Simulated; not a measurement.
Runs of the program on LaSi3Rh. It takes space group I4mm (No. 107, tetragonal). The conventional cell has a = 4.270 Å, b = 4.270 Å, c = 9.869 Å, α = 90.00°, β = 90.00°, γ = 90.00°. La (site symmetry 4mm) is surrounded by 12 Si at 3.14 to 3.36 Å and 5 Rh at 3.38 to 3.40 Å. Rh (site symmetry 4mm) has 5 Si at 2.38 to 2.39 Å as nearest neighbours. Around Si (site symmetry 2mm) lie 2 Rh at 2.38 Å and 2 Si at 2.60 Å. Si (site symmetry 4mm) is surrounded by 1 Rh at 2.39 Å and 4 Si at 2.60 Å. The cell is a database's computed one.

| task | level | spin | cell | k mesh | cutoff (eV) | smearing | points for each segment of the path | gap on the mesh (eV) | pressure (GPa) | relaxed volume (Å³/atom) | largest force (eV/Å) |
| --- | --- | --- | --- | --- | --- | --- | --- | --- | --- | --- | --- |
| band structure | r2SCAN | SOC, no magnetisation | as given | 7 × 7 × 7 | 500 | fermi-dirac 0.05 eV | 14 | none | 0.1 | - | (b) |
| relaxation of cell and atoms | PBE+D3(BJ) | off | relaxed | 9 × 9 × 9 | 420 | fermi-dirac 0.05 eV | - | - | 0.0 | 17.52 | - |
| relaxation of cell and atoms | PBEsol+D4 | off | relaxed | 9 × 9 × 9 | 420 | fermi-dirac 0.05 eV | - | - | 0.0 | 17.26 | - |
| single point | PBE | off | as given | 9 × 9 × 9 | 420 | gaussian 0.013 eV | - | none | 1.1 | - | 0.06 |
| relaxation of cell and atoms | PBEsol+D3(BJ) | off | relaxed | 9 × 9 × 9 | 420 | fermi-dirac 0.05 eV | - | none | 0.0 | 17.01 | - |
| single point | PBE | off | as given | 9 × 9 × 9 | 420 | gaussian 0.014 eV | - | none | 1.1 | - | 0.06 |
| relaxation of cell and atoms | PBE+D4 | off | relaxed | 9 × 9 × 9 | 420 | fermi-dirac 0.05 eV | - | none | 0.0 | (a) | - |

Alike in all rows: potentials or basis built-in PAW.

Task: Estimate the missing entries.

Result: (a) 17.54; (b) 0.04.

Caveats: the plane-wave basis is chosen anew once the cell has moved, so the energies of steps on either side of that aren't comparable (some runs); the PAW data sets come from PBE, with cores solved anew for the run's functional, which leaves a small shift of forces and pressure (some runs); pairwise dispersion overbinds metals, which lowers pressure and volume (some runs); the magnetic or orbital state may not be the lowest (some runs).

A k mesh can miss the band edges, and rows without SOC leave out spin-orbit coupling on La, Rh.

A gap of «none» marks a metal or a gap under the smearing width.

Wall times with 5 atoms in the input: PBE single point (2 runs), 12 s each; PBE+D3(BJ) cell relaxation, 53 s; PBEsol+D4 cell relaxation, 56 s; PBE+D4 cell relaxation, 61 s; PBEsol+D3(BJ) cell relaxation, 62 s; r2SCAN band structure with spin-orbit coupling, 3.1 min. They ran on 2 threads of Intel Xeon Platinum 8259CL (Skylake/Cascade Lake). Launch command: `dft run input.yaml --threads 2 --pin off --max-ram 5632MiB --backend cpu --events-out ev --progress --plain --runs-dir out`. This isn't a like-for-like benchmark. The hosts were shared, so the times are rough. The program was a development build.
